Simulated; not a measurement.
Wanted: the native input for a run.

```yaml
Task: relaxation of cell and atoms
Functional: PBE
Potentials_or_basis: built-in PAW
Cutoff: "420 eV (not typed: the program's choice for these potentials)"
k_mesh: 7 × 7 × 4
Occupations: fermi-dirac, width 0.05 eV
Spin: no spin polarisation
```

BiClO:

```
CELL_PARAMETERS angstrom
3.88551 0.00000 0.00000
0.00000 3.88551 0.00000
0.00000 0.00000 7.34890
ATOMIC_POSITIONS crystal
Bi 0.00000 0.50000 0.67096
Bi 0.50000 0.00000 0.32904
Cl 0.50000 0.00000 0.85280
Cl 0.00000 0.50000 0.14720
O 0.50000 0.50000 0.50000
O 0.00000 0.00000 0.50000
```

One way to write it, as run:

input.yaml

```yaml
crystal:
  lattice:
    - [3.88551, 0.0, 0.0]
    - [0.0, 3.88551, 0.0]
    - [0.0, 0.0, 7.3489]
  atoms:
    - { symbol: Bi, position: [0.0, 0.5, 0.67096] }
    - { symbol: Bi, position: [0.5, 0.0, 0.32904] }
    - { symbol: Cl, position: [0.5, 0.0, 0.8528] }
    - { symbol: Cl, position: [0.0, 0.5, 0.1472] }
    - { symbol: O, position: [0.5, 0.5, 0.5] }
    - { symbol: O, position: [0.0, 0.0, 0.5] }
hamiltonian:
  xc: pbe
  pseudopotentials: { kind: paw }
kpoints:
  mp_grid: { grid: [7, 7, 4] }
scf:
  occupations: { method: fermi_dirac, width: 0.05 }
output:
  forces: true
  stress: true
  eigenvalues: true
  write_density: true
  write_potential: true
  elf: true
  volumetric_format: npy
relax:
  f_tol: 0.01
  max_steps: 40
  cell: { stress_tol: 0.05 }
```

Potentials or basis: built-in PAW.

The run is started by

```sh
$ dft run input.yaml --threads 2 --pin off --max-ram 5632MiB --backend cpu --events-out ev --progress --plain --runs-dir out
```

It gave:

```
Relaxed volume                         : 20.67 Å³/atom
Relaxed cell                           : a = 3.911 Å, b = 3.911 Å, c = 8.110 Å, α = 90.00°, β = 90.00°, γ = 90.00°
Space group after relaxing (to 0.05 Å) : P4/nmm (No. 129)
Energy gained by relaxing              : 15.4 meV/atom
Ionic steps                            : 14
Pressure after relaxing                : 0.0 GPa
Band gap on the k mesh                 : 2.62 eV, indirect (least direct gap 3.05 eV)
```

Caveat: odd divisions of the mesh miss points on the zone boundary, where band edges often lie, so the gap on the mesh can be too wide; the plane-wave basis is chosen anew once the cell has moved, so the energies of steps on either side of that aren't comparable; spin-orbit coupling is left out, which as a rule narrows the gap of such compounds by several tenths of an eV.

Wall time 66 s on 2 threads of Arm Neoverse V1, on a shared host, peak memory 0.46 GiB.
